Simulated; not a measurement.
# NMR crystallography of Sr2BIN2: given against relaxed positions

Start: an entry of the Crystallography Open Database (COD).

```cif
data_structure
_symmetry_space_group_name_H-M 'P 1'
_symmetry_Int_Tables_number 1
_cell_length_a 10.2840
_cell_length_b 4.2240
_cell_length_c 13.2460
_cell_angle_alpha 90.000
_cell_angle_beta 90.870
_cell_angle_gamma 90.000
_cell_volume 575.33
loop_
_atom_site_label
_atom_site_type_symbol
_atom_site_fract_x
_atom_site_fract_y
_atom_site_fract_z
_atom_site_occupancy
Sr1 Sr 0.60340 0.25000 0.82710 1
Sr2 Sr 0.39660 0.75000 0.17290 1
Sr3 Sr 0.07690 0.25000 0.90340 1
Sr4 Sr 0.92310 0.75000 0.09660 1
Sr5 Sr 0.19340 0.25000 0.38420 1
Sr6 Sr 0.80660 0.75000 0.61580 1
Sr7 Sr 0.64960 0.25000 0.36950 1
Sr8 Sr 0.35040 0.75000 0.63050 1
B9 B 0.58340 0.25000 0.60360 1
B10 B 0.41660 0.75000 0.39640 1
B11 B 0.16030 0.25000 0.14660 1
B12 B 0.83970 0.75000 0.85340 1
I13 I 0.65300 0.25000 0.09590 1
I14 I 0.34700 0.75000 0.90410 1
I15 I 0.07880 0.25000 0.64190 1
I16 I 0.92120 0.75000 0.35810 1
N17 N 0.69580 0.25000 0.55500 1
N18 N 0.30420 0.75000 0.44500 1
N19 N 0.26990 0.25000 0.20530 1
N20 N 0.73010 0.75000 0.79470 1
N21 N 0.47600 0.25000 0.66150 1
N22 N 0.52400 0.75000 0.33850 1
N23 N 0.05200 0.25000 0.09160 1
N24 N 0.94800 0.75000 0.90840 1
```

Atom numbers follow the list; atoms alike are taken as one site, whose name carries the number of the first.

Method: Kohn–Sham DFT, PBE, plane waves and PAW, scalar-relativistic, 420 eV cutoff, Γ-centred 3×7×2 k-points, Fermi–Dirac smearing 0.02 eV.

The largest force at the start is 1.4 eV/Å. Relaxing the ions at fixed cell moves them by 0.016 Å at most (atom 11, B) and 0.011 Å rms. End positions:

```
CELL_PARAMETERS angstrom
10.28400 0.00000 0.00000
0.00000 4.22400 0.00000
-0.20112 0.00000 13.24447
ATOMIC_POSITIONS crystal
Sr 0.60369 0.25000 0.82597
Sr 0.39631 0.75000 0.17403
Sr 0.07647 0.25000 0.90353
Sr 0.92353 0.75000 0.09647
Sr 0.19467 0.25000 0.38478
Sr 0.80533 0.75000 0.61522
Sr 0.64994 0.25000 0.36903
Sr 0.35006 0.75000 0.63097
B 0.58262 0.25000 0.60412
B 0.41738 0.75000 0.39588
B 0.16124 0.25000 0.14754
B 0.83876 0.75000 0.85246
I 0.65250 0.25000 0.09500
I 0.34750 0.75000 0.90500
I 0.07800 0.25000 0.64184
I 0.92200 0.75000 0.35816
N 0.69589 0.25000 0.55420
N 0.30411 0.75000 0.44580
N 0.27015 0.25000 0.20578
N 0.72985 0.75000 0.79422
N 0.47549 0.25000 0.66128
N 0.52451 0.75000 0.33872
N 0.05201 0.25000 0.09064
N 0.94799 0.75000 0.90936
```

```tsv
site	atom	moved (Å)	first shell before	first shell after	V_zz before (10²¹ V/m²)	η before
Sr5	5	0.015	3 N at 2.51–2.53 Å, 3 I at 3.52–3.63 Å; also 3 B at 3.12–3.16 Å	3 N at 2.51–2.52 Å, 3 I at 3.52–3.63 Å; also 3 B at 3.12–3.16 Å	6.93	0.70
Sr7	7	0.007	3 N at 2.50–2.51 Å, 3 I at 3.51–3.62 Å; also 3 B at 3.18–3.22 Å	3 N at 2.49–2.50 Å, 3 I at 3.51–3.63 Å; also 3 B at 3.20–3.21 Å	9.72	0.40
B9	9	0.011	2 N at 1.33–1.35 Å, angle 174°	2 N at 1.35 Å, angle 175°	-3.35	0.01
B11	11	0.016	2 N at 1.32–1.36 Å, angle 179°	2 N at 1.34–1.35 Å, angle 179°	-3.41	0.01
I13	13	0.013	6 Sr at 3.49–3.62 Å	6 Sr at 3.50–3.63 Å	-6.35	0.29
I15	15	0.008	6 Sr at 3.46–3.63 Å	6 Sr at 3.47–3.63 Å	-5.47	0.79
N17	17	0.011	1 B at 1.33 Å	1 B at 1.35 Å	-1.03	0.34
N19	19	0.007	1 B at 1.36 Å	1 B at 1.35 Å	-0.33	0.39
N21	21	0.006	1 B at 1.35 Å	1 B at 1.35 Å	-0.64	0.12
N23	23	0.013	1 B at 1.32 Å	1 B at 1.34 Å	-1.19	0.28
```

Problem. How do the gradients change?

Solution. 

| site | atom | V_zz after | η after | change of V_zz |
| --- | --- | --- | --- | --- |
| Sr5 | 5 | 7.14 | 0.71 | +0.21 |
| Sr7 | 7 | 9.63 | 0.40 | -0.09 |
| B9 | 9 | -3.34 | 0.01 | +0.01 |
| B11 | 11 | -3.40 | 0.01 | +0.01 |
| I13 | 13 | -6.55 | 0.19 | -0.20 |
| I15 | 15 | -5.53 | 0.87 | -0.06 |
| N17 | 17 | -0.65 | 0.59 | +0.38 |
| N19 | 19 | -0.54 | 0.31 | -0.21 |
| N21 | 21 | -0.70 | 0.22 | -0.06 |
| N23 | 23 | -0.74 | 0.41 | +0.45 |

The largest change of V_zz is on N23, from -1.19 to -0.74. In per cent, |V_zz| changes by -1 to +3 on Sr, 0 on B, +1 to +3 on I, -38 to +9 on N (all sites that start above 0.5). Where |V_zz| stays above 0.1 and the axes keep their order, η moves most on N17, from 0.34 to 0.59. On N21 V_xx and V_yy change places (or their axes turn by over 50°), so the two values of η hide a larger change. The table leaves out 2 of the 12 sites, with |V_zz| up to 6.77; their tensors move by 0.20 at most along any direction. The statements above cover all sites.

Without spin–orbit coupling the gradients at and beside I can be off by some per cent, at some sites by more.

Cost: of two timed runs behind this (inputs of 24 atoms), the shorter needed 1.7 min of wall time and the longer 5.5 min, on one thread of Arm Neoverse V2. Launch command: `dft run input.yaml --threads 1 --pin off --max-ram 3072MiB --backend cpu --events-out ev --progress --plain --runs-dir out`. The hosts were shared, and the program was a development build.
